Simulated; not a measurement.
## YbCuAs2: relaxation

The input file (plane waves):

```yaml
crystal:
  lattice:
    - [3.898844, 0.0, 0.0]
    - [0.0, 3.898844, 0.0]
    - [0.0, 0.0, 9.887153]
  atoms:
    - { symbol: Cu, position: [0.75, 0.25, 0.5] }
    - { symbol: Cu, position: [0.25, 0.75, 0.5] }
    - { symbol: Yb, position: [0.25, 0.25, 0.23624] }
    - { symbol: Yb, position: [0.75, 0.75, 0.76376] }
    - { symbol: As, position: [0.75, 0.25, 0.0] }
    - { symbol: As, position: [0.25, 0.75, 0.0] }
    - { symbol: As, position: [0.75, 0.75, 0.33484] }
    - { symbol: As, position: [0.25, 0.25, 0.66516] }
kpoints:
  mp_grid: { grid: [6, 6, 3], shift: [0, 0, 0] }
magnetization:
  spin_polarized: false
scf:
  occupations: { method: fermi_dirac }
  lower_state_search: "off"
hamiltonian:
  pseudopotentials: { kind: paw }
  xc: pbe
basis:
  ecutwfc: 420
  fft_grid_basis: typed
relax:
  max_steps: 40
  cell: { p_target: 0.0 }
  f_tol: 0.03
output:
  forces: true
  stress: true
  eigenvalues: true
  bader: true
  populations: true
  elf: true
  write_potential: true
  volumetric_format: npy
  dos:
    e_range: [-12, 8]
    de: 0.05
    projected: { site_lists: { As: [As], Cu: [Cu], Yb: [Yb] } }
checkpoint:
  read: saved_state
```

The command:

```bash
dft run input.yaml --threads 2 --pin off --max-ram 3584MiB --backend cpu --events-out ev --progress --plain --runs-dir out
```

Origin of the cell: a database entry, scaled a little.

The smearing width isn't typed, so it takes its default of 0.1 eV.

The saved state is a converged single point of the same cell.

Steps («new basis» is an SCF on plane waves selected anew at the same cell):

```tsv
step	ΔF (meV/atom)	max force component (eV/Å)	P (GPa)	volume (Å³)	SCF iterations	step was
1	0.0	0.589	-0.24	150.29	10	accepted
2	-6.3	0.182	-1.05	152.99	10	accepted
3	-7.9	0.028	0.12	150.93	8	accepted
4	-8.0	0.005	0.01	151.03	7	accepted
5	-8.0	0.005	0.01	151.03	7	new basis
```

Step 1, with forces in eV/Å:

```xyz
8
Lattice="3.899 0.000 0.000 0.000 3.899 0.000 0.000 0.000 9.887" Properties=species:S:1:pos:R:3:forces:R:3 pbc="T T T" step=1
Cu    2.924    0.975    4.944    0.000    0.000    0.000
Cu    0.975    2.924    4.944    0.000    0.000    0.000
Yb    0.975    0.975    2.336    0.000    0.000    0.010
Yb    2.924    2.924    7.551    0.000    0.000   -0.010
As    2.924    0.975    0.000    0.000    0.000    0.000
As    0.975    2.924    0.000    0.000    0.000    0.000
As    2.924    2.924    3.311    0.000    0.000    0.589
As    0.975    0.975    6.577    0.000    0.000   -0.589
```

Step 2, with forces in eV/Å:

```xyz
8
Lattice="3.934 0.000 0.000 0.000 3.934 0.000 0.000 0.000 9.883" Properties=species:S:1:pos:R:3:forces:R:3 pbc="T T T" step=2
Cu    2.951    0.984    4.942    0.000    0.000    0.000
Cu    0.984    2.951    4.942    0.000    0.000    0.000
Yb    0.984    0.984    2.362    0.000    0.000   -0.084
Yb    2.951    2.951    7.521    0.000    0.000    0.084
As    2.951    0.984    0.000    0.000    0.000    0.000
As    0.984    2.951    0.000    0.000    0.000    0.000
As    2.951    2.951    3.383    0.000    0.000    0.182
As    0.984    0.984    6.500    0.000    0.000   -0.182
```

Step 3, with forces in eV/Å:

```xyz
8
Lattice="3.929 0.000 0.000 0.000 3.929 0.000 0.000 0.000 9.777" Properties=species:S:1:pos:R:3:forces:R:3 pbc="T T T" step=3
Cu    2.947    0.982    4.889    0.000    0.000    0.000
Cu    0.982    2.947    4.889    0.000    0.000    0.000
Yb    0.982    0.982    2.328    0.000    0.000   -0.007
Yb    2.947    2.947    7.449    0.000    0.000    0.007
As    2.947    0.982    0.000    0.000    0.000    0.000
As    0.982    2.947    0.000    0.000    0.000    0.000
As    2.947    2.947    3.364    0.000    0.000   -0.028
As    0.982    0.982    6.413    0.000    0.000    0.028
```

Step 5, with forces in eV/Å:

```xyz
8
Lattice="3.933 0.000 0.000 0.000 3.933 0.000 0.000 0.000 9.762" Properties=species:S:1:pos:R:3:forces:R:3 pbc="T T T" step=5
Cu    2.950    0.983    4.881    0.000    0.000    0.000
Cu    0.983    2.950    4.881    0.000    0.000    0.000
Yb    0.983    0.983    2.324    0.000    0.000    0.005
Yb    2.950    2.950    7.438    0.000    0.000   -0.005
As    2.950    0.983    0.000    0.000    0.000    0.000
As    0.983    2.950    0.000    0.000    0.000    0.000
As    2.950    2.950    3.355    0.000    0.000   -0.001
As    0.983    0.983    6.407    0.000    0.000    0.001
```

```
Free energy lowered by  : 8.0 meV/atom
Volume change           : 0.49 %
Final pressure          : 0.01 GPa
Relaxation steps listed : 5
```

Caveats: f shells without a U or exact exchange are poorly placed; no spin polarisation, so a magnetic state may lie lower; no spin-orbit coupling, though heavy elements are present; the relaxation held the start's symmetry, so the end may be a saddle point.

The run took 63 s on 2 threads of Intel(R) Xeon(R) Platinum 8488C (Sapphire Rapids), with other jobs on the host, peak memory 0.71 GiB, from a saved density.
